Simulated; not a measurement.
# WN₂: a line through a two-coordinate scan

How does the energy of WN2 (P6_3/mmc, No. 194; 6 atoms in the cell) vary with amplitude of mode 18 (1094 cm⁻¹), at normal strain along z = −2.33 %?

Program: an electronic-structure code. Level of theory: DFT PBE, scalar-relativistic, plane waves, PAW. These are calculated values, not measurements.

18 further runs of the same task are left out: 18 set aside as unsound or not needed. Runs told in other sessions of the task aren't counted.

## Step 1: The starting structure

It takes space group P6_3/mmc (No. 194, hexagonal). Conventional cell: a = 2.931 Å, b = 2.931 Å, c = 7.786 Å, α = 90.00°, β = 90.00°, γ = 120.00°. Around W (site symmetry -6m2) lie 6 N at 2.10 Å. N (site symmetry 3m) has 1 N at 1.41 Å and 3 W at 2.10 Å in its first shell of neighbours.

As a file:

```xyz
6
Lattice="2.9311 0.0000 0.0000 -1.4656 2.5384 0.0000 0.0000 0.0000 7.7858" Properties=species:S:1:pos:R:3 pbc="T T T"
W     0.0000    1.6923    5.8393
W     1.4656    0.8461    1.9464
N     0.0000    0.0000    7.0823
N     0.0000    0.0000    0.7035
N     0.0000    0.0000    3.1894
N     0.0000    0.0000    4.5964
```

It goes back to an entry of the Materials Project, which need not be the stable form.

This cell was relaxed beforehand with the same method: volume 9.65 Å³/atom, gap on the mesh 1.27 eV.

## Step 2: The scan

The energy is mapped over a normal mode and a strain (zone-centre modes of the cell shown) (x along [1 0 0], y along [1 2 0], z along [0 0 1] of the conventional cell).

First coordinate, amplitude of mode 18 (1094 cm⁻¹), largest displacement in the unstrained cell: 7 values from −0.06 Å. Second coordinate, normal strain along z: 7 values from −7.00 %.

Nothing else is relaxed (the pattern is fixed in fractional coordinates). Energies count from the relaxed high-symmetry cell. Points are written as (first, second).

The modes come from a phonon run on the reference cell, made beforehand.

Displacement patterns for an amplitude of 1 (Å):

| atom | x1 | y1 | z1 |
| --- | --- | --- | --- |
| W1 | 0.000 | 0.000 | 0.000 |
| W2 | 0.000 | 0.000 | 0.000 |
| N3 | 0.000 | 0.000 | 1.000 |
| N4 | 0.000 | 0.000 | -1.000 |
| N5 | 0.000 | 0.000 | 1.000 |
| N6 | 0.000 | 0.000 | -1.000 |

## Step 3: Point (−0.06 Å, −2.33 %)

File input.yaml:

```yaml
crystal:
  lattice:
    - [2.9311249841, 0.0, 0.0]
    - [-1.4655624921, 2.5384286979, 0.0]
    - [0.0, 0.0, 7.604383026]
  atoms:
    - { symbol: W, position: [0.3333333333, 0.6666666667, 0.75] }
    - { symbol: W, position: [0.6666666667, 0.3333333333, 0.25] }
    - { symbol: "N", position: [0.0, 0.0, 0.9019372779] }
    - { symbol: "N", position: [0.0, 0.0, 0.0980627221] }
    - { symbol: "N", position: [0.0, 0.0, 0.4019372779] }
    - { symbol: "N", position: [0.0, 0.0, 0.5980627221] }
basis:
  ecutwfc: 520.0
kpoints:
  mp_grid: { grid: [12, 12, 4] }
hamiltonian:
  xc: pbe
  pseudopotentials: { kind: paw, paw: { folder: soft_1 } }
scf:
  occupations: { method: gaussian, width: 0.05 }
output:
  forces: true
  stress: true
  eigenvalues: true
```

The run is started by

```console
> dft run input.yaml --threads 2 --pin off --max-ram 4096MiB --backend cpu --events-out ev --progress --plain --runs-dir out
```

What it wrote (excerpt; [...] marks lines left out):

```text
Warning: RAYON_NUM_THREADS=2 ignored (pool sized by the plan → 2); use --threads N
[...]
Pseudopotentials: kind: paw
Pseudopotential: W, paw, valence charge 14, recommended cutoff 420 eV (normal), <dir>
Pseudopotential: N, paw, valence charge 5, recommended cutoff 420 eV (normal), <dir>
Functional definition: PBE
[...]
Crystal: 6 atoms, lattice volume = 56.580 Å³
Basis set: ecut = 520 eV, 1553 PW (Γ), exchange–correlation on 48×48×120 points (8 copies of the dense FFT grid, shifted against one another)
Bands: 30, of which v1, the nominal top of the filled ones, is band 24 counted from 1 (23 counted from 0)
Symmetry: 24 space group operations
Space group: P63/mmc (ITA 194), of the structure as read, at distance tolerance 3.8e-5 Å
k-points: 57 of 576
[...]
SCF iter   1: F=—  HF=-22310.600691 eV  |F-HF|=—  |Δ(HF+E_count)|=         —  Δρ=1.15e-1  dr2=5.49e0  ethr=3.10e-3  ⟨swp⟩=6.0  Hψ=7420  notcnv=0
[...]
SCF iter   8: F=-22308.986271 eV  HF=-22308.986271 eV  |F-HF|=1.24e-9  |Δ(HF+E_count)|=   1.45e-7  Δρ=1.86e-6  dr2=1.01e-9  ethr=1.14e-10  ⟨swp⟩=2.2  Hψ=5842  notcnv=0
[...]
SCF converged after 8 iterations
Free energy (F): -22308.986271 eV
[...]
E sigma→0 (E₀):  -22308.986271 eV
Fermi energy:    18.158226 eV
[...]
--- Forces (eV/Å), atoms counted from 1 ---
  atom   1  W      0.00000000     0.00000000     0.00000000
  atom   2  W      0.00000000    -0.00000000     0.00000000
  atom   3  N      0.00000000     0.00000000     3.14892987
  atom   4  N     -0.00000000    -0.00000000    -3.14892987
  atom   5  N     -0.00000000    -0.00000000     3.14892987
  atom   6  N      0.00000000     0.00000000    -3.14892987
[...]
--- Stress (GPa, compression-positive) ---
       13.431218      -0.000000       0.000000
       -0.000000      13.431218       0.000000
        0.000000       0.000000      20.944357
  P = ⅓ Tr σ = 15.9356 GPa (159.356 kbar)
--- Band table (eV; the first three rows and the last of 57) ---
[...]
```

Wall time 7.3 s (2 threads of Arm Neoverse N1, shared host); peak memory 0.39 GiB.

That is 0.46 eV from the zero.

## Step 4: Changed: xc_grid 3, mp_grid.shift [0.5, 0.5, 0.5], scf.algorithm density_mixing, ecutwfc left out

Edit input.yaml of step 3 so:

```diff
@@ -13,5 +13,5 @@
 basis:
-  ecutwfc: 520.0
+  xc_grid: 3
 kpoints:
-  mp_grid: { grid: [12, 12, 4] }
+  mp_grid: { grid: [12, 12, 4], shift: [0.5, 0.5, 0.5] }
 hamiltonian:
@@ -21,5 +21,6 @@
   occupations: { method: gaussian, width: 0.05 }
+  algorithm: density_mixing
 output:
   forces: true
+  eigenvalues: true
   stress: true
-  eigenvalues: true
```

The run is started by

```console
> dft run input.yaml --threads 2 --pin off --max-ram 4096MiB --backend cpu --events-out ev --progress --plain --runs-dir out
```

What it wrote (excerpt; [...] marks lines left out):

```text
Warning: crystal.symmetry: narrowed to the stabiliser of the k-point mesh — unitary ops 24 → 8; excluded 16 operations that carry a point of the 12×12×4 mesh (shift [0.5, 0.5, 0.5]) off the mesh (the run samples exactly the mesh kpoints.mp_grid names, as under crystal.symmetry.detect: [...]
Warning: RAYON_NUM_THREADS=2 ignored (pool sized by the plan → 2); use --threads N
[...]
[... 4 set-up lines as earlier in the session ...]
[...]
Crystal: 6 atoms, lattice volume = 56.580 Å³
Basis set: ecut = 420 eV, 1081 PW (Γ), exchange–correlation on 60×60×162 points (27 copies of the dense FFT grid, shifted against one another)
Bands: 30, of which v1, the nominal top of the filled ones, is band 24 counted from 1 (23 counted from 0)
Symmetry: 8 space group operations
k-points: 84 of 576
[...]
SCF iter   1: F=—  HF=-22310.588622 eV  |F-HF|=—  |Δ(HF+E_count)|=         —  Δρ=1.15e-1  dr2=5.49e0  ethr=3.10e-3  ⟨swp⟩=6.0  Hψ=10969  notcnv=0
[...]
SCF iter   8: F=-22308.974040 eV  HF=-22308.974040 eV  |F-HF|=1.13e-9  |Δ(HF+E_count)|=   1.50e-7  Δρ=2.02e-6  dr2=1.22e-9  ethr=1.30e-10  ⟨swp⟩=2.1  Hψ=8548  notcnv=0
[...]
SCF converged after 8 iterations
Free energy (F): -22308.974040 eV
[...]
E sigma→0 (E₀):  -22308.974040 eV
Fermi energy:    18.139357 eV
[...]
--- Forces (eV/Å), atoms counted from 1 ---
  atom   1  W     -0.00003222     0.00001860     0.00000000
  atom   2  W      0.00003222    -0.00001860     0.00000000
  atom   3  N      0.00005271    -0.00003043     3.14817214
  atom   4  N     -0.00005271     0.00003043    -3.14817214
  atom   5  N     -0.00005271     0.00003043     3.14817214
  atom   6  N      0.00005271    -0.00003043    -3.14817214
[...]
--- Stress (GPa, compression-positive) ---
       13.432845      -0.000469       0.000000
       -0.000469      13.432303       0.000000
        0.000000       0.000000      20.940600
  P = ⅓ Tr σ = 15.9352 GPa (159.352 kbar)
--- Band table (eV; the first three rows and the last of 84) ---
[...]
```

Wall time 8.6 s (2 threads of Arm Neoverse N1, shared host); peak memory 0.4 GiB.

| run | ending | energy change | pressure (GPa) | gap (eV) | force (eV/Å) | cycles | time |
| --- | --- | --- | --- | --- | --- | --- | --- |
| step 3 | converged | 0 | 15.9 | 1.14 | 3.15 | 8 | 7.3 s |
| variant | converged | +2.0 meV/atom | 15.9 | 1.32 | 3.15 | 8 | 8.6 s |

Changing the numerical grids, k-point mesh, solver and cutoff moves the energy by +2.0 meV/atom, and the gap on the mesh goes from 1.14 to 1.32 eV. More than one kind of setting changed, and this run alone doesn't tell their shares apart. A gap read on a mesh depends on which points the mesh holds, and a coarse mesh shifts the density too.

## Step 5: The run at (−0.02 Å, −2.33 %)

Edit input.yaml of step 3 so:

```diff
@@ -8,6 +8,6 @@
     - { symbol: W, position: [0.6666666667, 0.3333333333, 0.25] }
-    - { symbol: "N", position: [0.0, 0.0, 0.9019372779] }
-    - { symbol: "N", position: [0.0, 0.0, 0.0980627221] }
-    - { symbol: "N", position: [0.0, 0.0, 0.4019372779] }
-    - { symbol: "N", position: [0.0, 0.0, 0.5980627221] }
+    - { symbol: "N", position: [0.0, 0.0, 0.9070748413] }
+    - { symbol: "N", position: [0.0, 0.0, 0.0929251587] }
+    - { symbol: "N", position: [0.0, 0.0, 0.4070748413] }
+    - { symbol: "N", position: [0.0, 0.0, 0.5929251587] }
 basis:
```

The run is started by

```console
> dft run input.yaml --threads 2 --pin off --max-ram 4096MiB --backend cpu --events-out ev --progress --plain --runs-dir out
```

What it wrote (excerpt; [...] marks lines left out):

```text
[...]
SCF converged after 8 iterations
Free energy (F): -22309.319869 eV
[...]
E sigma→0 (E₀):  -22309.319869 eV
Fermi energy:    18.400680 eV
[...]
--- Forces (eV/Å), atoms counted from 1 ---
  atom   1  W     -0.00000000     0.00000000     0.00000000
  atom   2  W     -0.00000000    -0.00000000     0.00000000
  atom   3  N     -0.00000000     0.00000000     1.00056472
  atom   4  N      0.00000000    -0.00000000    -1.00056472
  atom   5  N     -0.00000000    -0.00000000     1.00056472
  atom   6  N     -0.00000000     0.00000000    -1.00056472
[...]
--- Stress (GPa, compression-positive) ---
        7.209940      -0.000000       0.000000
       -0.000000       7.209940       0.000000
        0.000000       0.000000      21.450506
  P = ⅓ Tr σ = 11.9568 GPa (119.568 kbar)
--- Band table (eV; the first three rows and the last of 57) ---
[...]
```

Wall time 7.3 s (2 threads of Arm Neoverse N1, shared host); peak memory 0.39 GiB.

That is 0.13 eV from the zero.

## Step 6: Grid point (0.00 Å, −2.33 %)

File input.yaml:

```yaml
crystal:
  lattice:
    - [2.9311249841, 0.0, 0.0]
    - [-1.4655624921, 2.5384286979, 0.0]
    - [0.0, 0.0, 7.604383026]
  atoms:
    - { symbol: W, position: [0.3333333333, 0.6666666667, 0.75] }
    - { symbol: W, position: [0.6666666667, 0.3333333333, 0.25] }
    - { symbol: "N", position: [0.0, 0.0, 0.909643623] }
    - { symbol: "N", position: [0.0, 0.0, 0.090356377] }
    - { symbol: "N", position: [0.0, 0.0, 0.409643623] }
    - { symbol: "N", position: [0.0, 0.0, 0.590356377] }
basis:
  ecutwfc: 520.0
kpoints:
  mp_grid: { grid: [12, 12, 4] }
hamiltonian:
  xc: pbe
  pseudopotentials: { kind: paw, paw: { folder: soft_1 } }
scf:
  occupations: { method: gaussian, width: 0.05 }
output:
  forces: true
  stress: true
  eigenvalues: true
  write_density: true
  write_potential: true
  elf: true
  volumetric_format: npy
```

The run is started by

```console
> dft run input.yaml --threads 2 --pin off --max-ram 4096MiB --backend cpu --events-out ev --progress --plain --runs-dir out
```

What it wrote (excerpt; [...] marks lines left out):

```text
Warning: RAYON_NUM_THREADS=2 ignored (pool sized by the plan → 2); use --threads N
[...]
[... 4 set-up lines as earlier in the session ...]
[...]
Crystal: 6 atoms, lattice volume = 56.580 Å³
Basis set: ecut = 520 eV, 1553 PW (Γ), exchange–correlation on 48×48×120 points (8 copies of the dense FFT grid, shifted against one another)
Bands: 30, of which v1, the nominal top of the filled ones, is band 24 counted from 1 (23 counted from 0)
[... 2 set-up lines as earlier in the session ...]
k-points: 57 of 576
[...]
SCF iter   1: F=—  HF=-22310.835177 eV  |F-HF|=—  |Δ(HF+E_count)|=         —  Δρ=1.09e-1  dr2=5.21e0  ethr=3.10e-3  ⟨swp⟩=6.0  Hψ=7470  notcnv=0
[...]
SCF iter   8: F=-22309.345599 eV  HF=-22309.345599 eV  |F-HF|=1.09e-9  |Δ(HF+E_count)|=   1.10e-7  Δρ=1.38e-6  dr2=5.32e-10  ethr=9.07e-11  ⟨swp⟩=6.0  Hψ=10080  notcnv=0
[...]
SCF converged after 8 iterations
Free energy (F): -22309.345599 eV
[...]
E sigma→0 (E₀):  -22309.345599 eV
Fermi energy:    18.558638 eV
[...]
--- Forces (eV/Å), atoms counted from 1 ---
  atom   1  W      0.00000000     0.00000000     0.00000000
  atom   2  W     -0.00000000    -0.00000000     0.00000000
  atom   3  N      0.00000000     0.00000000    -0.38187653
  atom   4  N     -0.00000000    -0.00000000     0.38187653
  atom   5  N     -0.00000000    -0.00000000    -0.38187653
  atom   6  N      0.00000000     0.00000000     0.38187653
[...]
--- Stress (GPa, compression-positive) ---
        4.483388      -0.000000       0.000000
       -0.000000       4.483388       0.000000
        0.000000       0.000000      24.696001
  P = ⅓ Tr σ = 11.2209 GPa (112.209 kbar)
--- Band table (eV; the first three rows and the last of 57) ---
[...]
```

It took 10 s on 2 threads of Arm Neoverse N1, shared host; peak memory 0.4 GiB.

Density in a lattice plane of the grid's cell (edges 2.93 and 7.60 Å, at 0.000 of the third edge), which holds N.

Ten even steps from '0' (0.08 e/Å³) to '9' (3.40 e/Å³):
```
9731000137
9951000159
7531000135
1111121111
0001232100
1111121111
7531000135
9941000149
8731000137
7520000025
8731000137
9941000149
7531000135
1111121111
0001232100
1111121111
7531000135
9951000159
9731000137
6420000024
```
Columns run along the first of these edges and rows up along the second, over one cell in 10 and 20 even steps from the bottom left corner. Atoms in the plane (fractional): N at (0.00, 0.91), N at (0.00, 0.09), N at (0.00, 0.41), N at (0.00, 0.59).

ELF in the same plane.

Values, 12 rows by 6 columns:
```
0.02 0.71 0.58 0.12 0.58 0.71
0.63 0.70 0.24 0.13 0.24 0.70
0.12 0.14 0.28 0.51 0.28 0.14
0.66 0.72 0.22 0.12 0.22 0.72
0.03 0.71 0.58 0.12 0.58 0.71
0.85 0.60 0.15 0.03 0.15 0.60
0.03 0.71 0.58 0.12 0.58 0.71
0.66 0.72 0.22 0.12 0.22 0.72
0.12 0.14 0.28 0.51 0.28 0.14
0.63 0.70 0.24 0.13 0.24 0.70
0.02 0.71 0.58 0.12 0.58 0.71
0.87 0.59 0.13 0.03 0.13 0.59
```
Columns run along the first of these edges and rows up along the second, over one cell in 6 and 12 even steps from the bottom left corner. Atoms in the plane (fractional): N at (0.00, 0.91), N at (0.00, 0.09), N at (0.00, 0.41), N at (0.00, 0.59).

Both are smooth fields of the valence electrons: close to the nuclei they are not physical.

Maxima of ELF outside the ion cores: 0.87 on the N–W line, 0.7 Å from N; 0.87 on the N–N line, 0.7 Å from N; 0.63 between the atoms, 1.7 Å from W.

Energy on the map's scale: 0.10 eV.

[end of part 1 of 2]
